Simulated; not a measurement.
AlAs: energy along a strain

AlAs, Fm-3m, a = 5.305 Å. This isn't the usual stable structure of the compound. The program: PBE, PAW, 420 eV, Γ-centred 20×20×20 mesh on 2 atoms, Gaussian smearing 0.15 eV; no spin polarisation. Cell vectors (Å): 0.000 2.652 2.652; 2.652 0.000 2.652; 2.652 2.652 0.000. The cell is strained by x per cent times the pattern (0 0 0 1 0 0) in the order xx yy zz yz xz xy (engineering shears), with fractional coordinates held. y is the free energy over the start, V0 = 18.658 Å³/atom. Symmetry makes y even in x.

```
x (%) y (meV/atom)
-4.00          2.42
-2.00          0.61
 0.00          0.00
 1.00          0.15
 1.50          0.34
 2.50          0.95
 3.00          1.36
 3.50             ?
```

Fit y = c2 x² + c4 x⁴ to the other rows, get the stiffness along the pattern, and predict the missing energy.

Least squares on the rows shown. y = 0.1519 x² − 4.154×10⁻⁵ x⁴. The clamped-ion stiffness p·C·p = 2 × 1.519 eV × 160.2 / 18.658 Å³ = 26 GPa, which is C44 in these axes. At x = 3.50 the fit asked for gives 1.85 meV/atom. The run gave 1.85 meV/atom, the same to the digits shown.

Cost: 8 runs of about 3.8 core-minutes in all, on Arm Neoverse V1 (shared hosts).